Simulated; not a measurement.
Crystal: K2S3.

```
K S
1.0
     3.65450   -4.95700    0.00000
     3.65450    4.95700    0.00000
     0.00000    0.00000    7.47300
K S
4 6
Direct
  0.89430 0.10570 0.38550
  0.10570 0.89430 0.88550
  0.42680 0.57320 0.66290
  0.57320 0.42680 0.16290
  0.20590 0.79410 0.34230
  0.79410 0.20590 0.84230
  0.38730 0.06630 0.50000
  0.61270 0.93370 0.00000
  0.93370 0.61270 0.50000
  0.06630 0.38730 0.00000
```

| Property | Result |
| --- | --- |
| Program | unnamed code |
| Task | single point |
| Functional | PBE |
| Potentials or basis | built-in PAW |
| Cutoff | 420 eV (not typed: the program's choice for these potentials) |
| k mesh | 5 × 5 × 4 |
| Occupations | fermi-dirac, width 0.05 eV |
| Spin | no spin polarisation |

On this cell: pressure 1.3 GPa; largest force 0.335 eV/Å; band gap on the k mesh 1.33 eV, indirect (least direct gap 1.40 eV).

The same run follows on a disturbed copy (atoms moved at random, drawn with an rms of 0.05 Å):

```
CELL_PARAMETERS angstrom
3.65450 -4.95700 0.00000
3.65450 4.95700 0.00000
0.00000 0.00000 7.47300
ATOMIC_POSITIONS crystal
K 0.89382 0.11417 0.38907
K 0.11410 0.89515 0.88669
K 0.42396 0.56928 0.66426
K 0.58135 0.43109 0.15690
S 0.20688 0.79352 0.33943
S 0.79936 0.19977 0.83988
S 0.38642 0.07053 0.49783
S 0.61864 0.92783 0.00158
S 0.93320 0.60770 0.50200
S 0.07912 0.38956 0.99269
```

What does the disturbed cell give?

The energy moves by +0.8 meV/atom; pressure 0.9 GPa; largest force 0.223 eV/Å; band gap on the k mesh 1.26 eV, indirect (least direct gap 1.34 eV).

Forces in eV/Å, atoms in the order of the input:
```
K   -0.074 -0.203 -0.055
K   -0.010  0.032 -0.026
K    0.065  0.012 -0.110
K   -0.025 -0.060  0.046
S   -0.106  0.078  0.160
S    0.099  0.064 -0.032
S    0.053 -0.039 -0.014
S   -0.026  0.026  0.042
S    0.124  0.063 -0.113
S   -0.102  0.026  0.103
```

Stress tensor (GPa, compression positive):
```
 0.82  0.12  0.04
 0.12  1.13 -0.04
 0.04 -0.04  0.67
```

Caveats: odd divisions of the mesh miss points on the zone boundary, where band edges often lie, so the gap on the mesh can be too wide.

A k mesh can miss the band edges.

Time and hardware: of two timed runs behind this (PBE single point; inputs of 10 atoms), the shorter took 8.3 s of wall time and the longer 16 s, on 4 threads of Arm Neoverse V1. Launch command: `dft run input.yaml --threads 4 --pin off --max-ram 11264MiB --backend cpu --events-out ev --progress --plain --runs-dir out`. The hosts were shared, so the times are rough. The program was a development build.
